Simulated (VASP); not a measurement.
# CsBr (Fm-3m) in VASP: notebook

Runs on CsBr. Level: PBEsol. Tasks: single point.

All numbers are computed with VASP 6.6.1; they aren't measurements. Logs are shortened: lines on timing, memory, paths and dates and some standing lists are left out, and cuts for length are marked.

### 1 The cell of the first run

The structure is cubic, space group Fm-3m (No. 225). Conventional cell: a = 6.934 Å, b = 6.934 Å, c = 6.934 Å, α = 90.00°, β = 90.00°, γ = 90.00°. Cs (site symmetry m-3m) is surrounded by 6 Br at 3.47 Å. Br (site symmetry m-3m) has 6 Cs at 3.47 Å as nearest neighbours.

### 2 Single point, PBEsol (Rb replaced by Cs, lengths x 1.042, strained and moved within the space group)

INCAR reads:

```
SYSTEM = CsBr
PREC     = Accurate       ! precision mode
ENCUT    = 520            ! plane-wave cutoff, eV
EDIFF    = 1E-7           ! SCF threshold, eV
ISMEAR   = 0              ! smearing method
SIGMA    = 0.02           ! smearing width, eV
LREAL    = .False.        ! projectors in reciprocal space
LASPH    = .True.         ! aspherical terms in the spheres
NELM     = 60             ! most SCF steps
ALGO     = Fast           ! electronic algorithm
ISIF     = 2              ! what is computed and relaxed
LWAVE    = .False.        ! write WAVECAR
LCHARG   = .False.        ! write CHGCAR
GGA      = PS             ! functional
NBANDS   = 15             ! bands
```

KPOINTS reads:

```
Automatic mesh
0
Gamma
  6 6 6
  0 0 0
```

POSCAR reads:

```
CsBr
1.0
    0.0000000000      3.4672353704      3.4672353704
    3.4672353704      0.0000000000      3.4672353704
    3.4672353704      3.4672353704      0.0000000000
Cs Br
1 1
Direct
    0.0000000000      0.0000000000      0.0000000000
    0.5000000000      0.5000000000      0.5000000000
```

Potentials or basis: VASP PAW PBE potentials, release 64 (Cs_sv, Br).

Started as:

```console
$ cat potpaw_PBE.64/Cs_sv/POTCAR potpaw_PBE.64/Br/POTCAR > POTCAR
$ mpirun -np 1 vasp_std > vasp.out
```

OUTCAR:

```text
SYSTEM = CsBr
   PREC = Accurate
   ENCUT = 520
   EDIFF = 1E-7
   ISMEAR = 0
   LREAL = .False.
   LASPH = .True.
   NELM = 60
   ISIF = 2
   GGA = PS

 ion  position               nearest neighbor table
   1  0.000  0.000  0.000-
   2  0.500  0.500  0.500-

  LATTYP: Found a face centered cubic cell.
 ALAT       =     6.9344707408

  Lattice vectors:

 A1 = (   0.0000000000,   3.4672353704,   3.4672353704)
 A2 = (   3.4672353704,   0.0000000000,   3.4672353704)
 A3 = (   3.4672353704,   3.4672353704,   0.0000000000)

Analysis of symmetry for initial positions (statically):
=====================================================================
 Subroutine PRICEL returns:
 Original cell was already a primitive cell.

 Routine SETGRP: Setting up the symmetry group for a
 face centered cubic supercell.

 Subroutine GETGRP returns: Found 48 space group operations
 (whereof 48 operations were pure point group operations)
 out of a pool of 48 trial point group operations.

The static configuration has the point symmetry O_h .

Analysis of symmetry for dynamics (positions and initial velocities):
=====================================================================
 Subroutine PRICEL returns:
 Original cell was already a primitive cell.

 Routine SETGRP: Setting up the symmetry group for a
 face centered cubic supercell.

 Subroutine GETGRP returns: Found 48 space group operations
 (whereof 48 operations were pure point group operations)
 out of a pool of 48 trial point group operations.

The dynamic configuration has the point symmetry O_h .

 Subroutine INISYM returns: Found 48 space group operations
 (whereof 48 operations are pure point group operations),
 and found     1 'primitive' translations

----------------------------------------------------------------------------------------

                                     Primitive cell

  volume of cell :      83.3643

  direct lattice vectors                    reciprocal lattice vectors
     0.000000000  3.467235370  3.467235370    -0.144207112  0.144207112  0.144207112
     3.467235370  0.000000000  3.467235370     0.144207112 -0.144207112  0.144207112
     3.467235370  3.467235370  0.000000000     0.144207112  0.144207112 -0.144207112

  length of vectors
     4.903411285  4.903411285  4.903411285     0.249774045  0.249774045  0.249774045

  position of ions in fractional coordinates (direct lattice)
     0.000000000  0.000000000  0.000000000
     0.500000000  0.500000000  0.500000000

  ion indices of the primitive-cell ions
   primitive index   ion index
                 1           1
                 2           2

----------------------------------------------------------------------------------------

 KPOINTS: Automatic mesh

Automatic generation of k-mesh.
 Grid dimensions read from file:
 generate k-points for:    6    6    6

 Generating k-lattice:

  Cartesian coordinates                     Fractional coordinates (reciprocal lattice)
    -0.024034519  0.024034519  0.024034519     0.166666667  0.000000000  0.000000000
     0.024034519 -0.024034519  0.024034519     0.000000000  0.166666667  0.000000000
     0.024034519  0.024034519 -0.024034519     0.000000000  0.000000000  0.166666667

  Length of vectors
     0.041629008  0.041629008  0.041629008

  Shift w.r.t. Gamma in fractional coordinates (k-lattice)
     0.000000000  0.000000000  0.000000000

 Subroutine IBZKPT returns following result:
 ===========================================

 Found     16 irreducible k-points:

 Following reciprocal coordinates:
            Coordinates               Weight
  0.000000  0.000000  0.000000      1.000000
  0.166667  0.000000  0.000000      8.000000
  0.333333  0.000000  0.000000      8.000000
  0.500000  0.000000  0.000000      4.000000
  0.166667  0.166667  0.000000      6.000000
  0.333333  0.166667  0.000000     24.000000
[... 8 lines left out ...]
 -0.333333  0.333333  0.166667     24.000000
 -0.333333  0.500000  0.166667     12.000000
   k-points           NKPTS =     16   k-points in BZ     NKDIM =     16   number of bands    NBANDS=     15
   number of dos      NEDOS =    301   number of ions     NIONS =      2
   total plane-waves  NPLWV =  46656
   dimension x,y,z NGX =    36 NGY =   36 NGZ =   36
   dimension x,y,z NGXF=    72 NGYF=   72 NGZF=   72
   ions per type =               1   1
   NGX,Y,Z   is equivalent  to a cutoff of  12.21, 12.21, 12.21 a.u.
   NGXF,Y,Z  is equivalent  to a cutoff of  24.41, 24.41, 24.41 a.u.
 SYSTEM =  CsBr
   PREC   = accura    normal or accurate (medium, high low for compatibility)
   ISTART =      0    job   : 0-new  1-cont  2-samecut
   ICHARG =      2    charge: 1-file 2-atom 10-const
   ISPIN  =      1    spin polarized calculation?
   LNONCOLLINEAR =      F non collinear calculations
   LSORBIT =      F    spin-orbit coupling
   LASPH  =      T    aspherical Exc in radial PAW
   ENCUT  =  520.0 eV  38.22 Ry    6.18 a.u.   9.12  9.12  9.12*2*pi/ulx,y,z
   NELM   =     60;   NELMIN=  2; NELMDL= -5     # of ELM steps
   EDIFF  = 0.1E-06   stopping-criterion for ELM
   LREAL  =      F    real-space projection
   EDIFFG = 0.1E-05   stopping-criterion for IOM
   NSW    =      0    number of steps for IOM
   IBRION =     -1    ionic relax: 0-MD 1-quasi-New 2-CG
   NFREE  =      0    steps in history (QN), initial steepest desc. (CG)
   ISIF   =      2    stress and relaxation
   ISYM   =      2    0-nonsym 1-usesym 2-fastsym
   POTIM  = 0.5000    time-step for ionic-motion
   TEBEG  =    0.0;   TEEND  =   0.0 temperature during run
   PSTRESS=    0.0 pullay stress
   NELECT =      16.0000    total number of electrons
   NUPDOWN=      -1.0000    fix difference up-down
   EMIN   =  10.00;   EMAX   =-10.00  energy-range for DOS
   EFERMI =   0.00;   METHOD = LEGACY
   ISMEAR =     0;   SIGMA  =   0.02  broadening in eV -4-tet -1-fermi 0-gaus
   EFERMI_NEDOS =   21; number of points for ismear=-14 and -15
   IALGO  =     68    algorithm
   IMIX   =      4    mixing-type and parameters
     AMIX     =   0.40;   BMIX     =  1.00
     AMIX_MAG =   1.60;   BMIX_MAG =  1.00
  volume/ion in A,a.u.               =      41.68       281.28
  Fermi-wavevector in a.u.,A,eV,Ry     =   0.944325  1.784516 12.132992  0.891750
  Thomas-Fermi vector in A             =   2.072119
   LORBIT       =      0    0 simple, 1 ext, 2 COOP (PROOUT), +10 PAW based schemes
   GGA     = PS    functional components
   LHFCALC =     F    Hartree Fock is set to
   AEXX    =    0.0000 exact exchange contribution
   IVDW    =     0    specifies the selected vdW correction
   LEPSILON=     F    determine dielectric tensor
   LRPA    =     F    only Hartree local field effects (RPA)
 non-spin polarized calculation
 RMM-DIIS sequential band-by-band and
 Gauss-broadening in eV      SIGMA  =   0.02
  energy-cutoff  :      520.00
  volume of cell :       83.36
 maximum number of plane-waves:      2272
   NGX = 19   NGY = 19   NGZ = 19

 number of electron      15.9999995 magnetization

 Free energy of the ion-electron system (eV)
  ---------------------------------------------------
  ext. energy  EPLUGINS =         0.00000000
  ---------------------------------------------------
  free energy    TOTEN  =        -6.30414557 eV

  energy without entropy =       -6.30414557  energy(sigma->0) =       -6.30414557

 E-fermi :  -0.8872     XC(G=0):  -7.8548

 val. band max:       -1.0007902846   @ k =   0.5000   0.5000   0.0000
 cond. band min:       3.5595956338   @ k =   0.0000   0.0000   0.0000
 fundamental gap:      4.5603859184
 Fermi energy:        -0.8872060194

 k-point     1 :       0.0000    0.0000    0.0000
  band No.  band energies     occupation
      1     -20.0997      2.00000
      2     -13.1991      2.00000
      3      -6.8419      2.00000
      4      -6.8419      2.00000
      5      -6.8419      2.00000
      6      -1.0332      2.00000
      7      -1.0332      2.00000
      8      -1.0332      2.00000
      9       3.5596      0.00000
     10       5.3732      0.00000
     11       5.3732      0.00000
     12       5.3732      0.00000
     13       6.2713      0.00000
     14       6.2713      0.00000
     15       9.0649      0.00000

 k-point     2 :       0.1667    0.0000    0.0000
  band No.  band energies     occupation
      1     -20.0879      2.00000
      2     -13.2235      2.00000
      3      -6.8557      2.00000
      4      -6.8425      2.00000
      5      -6.8425      2.00000
      6      -1.3292      2.00000
      7      -1.1818      2.00000
      8      -1.1818      2.00000
      9       4.2503      0.00000
     10       5.3054      0.00000
     11       5.7140      0.00000
     12       5.7140      0.00000
     13       6.7864      0.00000
     14       6.7864      0.00000
     15      10.0513      0.00000

 k-point     3 :       0.3333    0.0000    0.0000
  band No.  band energies     occupation
      1     -20.0639      2.00000
      2     -13.2726      2.00000
      3      -6.8836      2.00000
      4      -6.8431      2.00000
      5      -6.8431      2.00000
      6      -1.7982      2.00000
      7      -1.4515      2.00000
      8      -1.4515      2.00000
      9       5.5247      0.00000
     10       5.6705      0.00000
     11       6.6600      0.00000
     12       6.6600      0.00000
     13       8.0654      0.00000
     14       8.0654      0.00000
     15      10.5849      0.00000

 k-point     4 :       0.5000    0.0000    0.0000
  band No.  band energies     occupation
      1     -20.0518      2.00000
      2     -13.2972      2.00000
      3      -6.8977      2.00000
      4      -6.8431      2.00000
      5      -6.8431      2.00000
      6      -1.9951      2.00000
      7      -1.5753      2.00000
      8      -1.5753      2.00000
      9       6.0039      0.00000
     10       6.2101      0.00000
     11       7.5428      0.00000
     12       7.5428      0.00000
     13       9.1598      0.00000
     14       9.1598      0.00000
     15       9.6356      0.00000
[... 163 lines left out ...]
 k-point    14 :       0.5000    0.3333    0.1667
  band No.  band energies     occupation
      1     -20.0503      2.00000
      2     -13.2538      2.00000
      3      -7.0798      2.00000
      4      -7.0474      2.00000
      5      -6.8710      2.00000
      6      -1.6149      2.00000
      7      -1.4071      2.00000
      8      -1.0616      2.00000
      9       4.7591      0.00000
     10       5.8468      0.00000
     11       7.1522      0.00000
     12       7.6489      0.00000
     13       8.2043      0.00000
     14       8.9250      0.00000
     15       9.4434      0.00000

 k-point    15 :      -0.3333    0.3333    0.1667
  band No.  band energies     occupation
      1     -20.0430      2.00000
      2     -13.2551      2.00000
      3      -7.1403      2.00000
      4      -7.1342      2.00000
      5      -6.8431      2.00000
      6      -1.6710      2.00000
      7      -1.2253      2.00000
      8      -1.1779      2.00000
      9       5.5244      0.00000
     10       5.5366      0.00000
     11       7.1022      0.00000
     12       7.8645      0.00000
     13       8.4659      0.00000
     14       9.3768      0.00000
     15       9.7575      0.00000

 k-point    16 :      -0.3333    0.5000    0.1667
  band No.  band energies     occupation
      1     -20.0404      2.00000
      2     -13.2335      2.00000
      3      -7.3005      2.00000
      4      -7.1400      2.00000
      5      -6.8951      2.00000
      6      -1.4753      2.00000
      7      -1.0415      2.00000
      8      -1.0361      2.00000
      9       4.5164      0.00000
     10       6.4127      0.00000
     11       6.6802      0.00000
     12       7.8125      0.00000
     13       8.5237      0.00000
     14       9.0463      0.00000
     15      10.0971      0.00000

------------------------ aborting loop because EDIFF is reached ----------------------------------------

  FORCE on cell =-STRESS in cart. coord.  units (eV):
  Direction    XX          YY          ZZ          XY          YZ          ZX
  --------------------------------------------------------------------------------------
  -------------------------------------------------------------------------------------
  Total        1.0018733      1.0018733      1.0018733      0.0000000      0.0000000      0.0000000
  in kB       19.2549952     19.2549952     19.2549952      0.0000000      0.0000000      0.0000000
  external PRESSURE =      19.2549952 kB  Pullay stress =       0.0000000 kB

 VOLUME and BASIS-vectors are now :
 -----------------------------------------------------------------------------
  energy-cutoff  :      520.00
  volume of cell :       83.36
      direct lattice vectors                 reciprocal lattice vectors
     0.000000000  3.467235370  3.467235370    -0.144207112  0.144207112  0.144207112
     3.467235370  0.000000000  3.467235370     0.144207112 -0.144207112  0.144207112
     3.467235370  3.467235370  0.000000000     0.144207112  0.144207112 -0.144207112

 POSITION                                       TOTAL-FORCE (eV/Angst)
 -----------------------------------------------------------------------------------
      0.00000      0.00000      0.00000         0.000000      0.000000      0.000000
      3.46724      3.46724      3.46724         0.000000      0.000000      0.000000
 -----------------------------------------------------------------------------------
    total drift:                                0.000000      0.000000      0.000000

  FREE ENERGIE OF THE ION-ELECTRON SYSTEM (eV)
  ---------------------------------------------------
  free  energy   TOTEN  =        -6.3041455740 eV

  energy  without entropy=       -6.3041455740  energy(sigma->0) =       -6.30414557
```

It took 19 s on 1 thread of Intel Xeon Platinum 8375C at 2.90GHz (Ice Lake), shared host; peak memory 0.2 GiB.

What came out:

```yaml
Free_energy: -6.3041 eV
Pressure: 1.9 GPa
Band_gap_on_the_k_mesh: 4.56 eV, indirect (least direct gap 4.59 eV)
```

Caveat: the PAW data sets were made with another functional, which shifts forces and pressure a little; spin-orbit coupling is left out, which moves the levels of the heavy elements.

(Part 1 of 2 ends here.)
